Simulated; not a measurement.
# Property card for BaAgBi

The calculation used DFT PBE, scalar-relativistic, plane waves, PAW.

Cutoff 420 eV; k points 9×9×6 on the computed 6-atom cell (Γ-centred); Gaussian smearing, width 0.10 eV; no spin polarisation.

The structure is relaxed at this level of theory with its symmetry kept. Whether it is the stable form of this composition wasn't checked.

```
Ba Ag Bi
1.0
     5.80992    0.00000    0.00000
    -2.90496    5.03154    0.00000
     0.00000    0.00000    7.02956
Ba Ag Bi
2 2 2
Cartesian
  0.0000 3.3544 1.7574
  2.9050 1.6772 5.2722
  0.0000 0.0000 0.0000
  0.0000 0.0000 3.5148
  0.0000 3.3544 5.2722
  2.9050 1.6772 1.7574
```

Task: Formation energy from the elements' standard states (uncorrected)?

Result: -0.313 eV/atom.

Task: Density of states at the Fermi level?

Result: 0.90 states/eV per cell.

Task: Löwdin character within 0.5 eV of the Fermi level?

Result: Bi 6p 63 %, Ag 5s 17 %, unprojected 14 %.

Task: Bulk modulus?

Result: 29.6 GPa.

Task: Its pressure derivative?

Result: 4.6.

Task: Bader charges (e)?

Result: Ba (2 in the cell) 1.14, Ag (2 in the cell) -0.22, Bi (2 in the cell) -0.92.

Spin-orbit coupling is left out, which matters for the bands of heavy elements.

Cost: 9 runs of about 10 core-minutes in all, on Arm Neoverse V2 (shared hosts).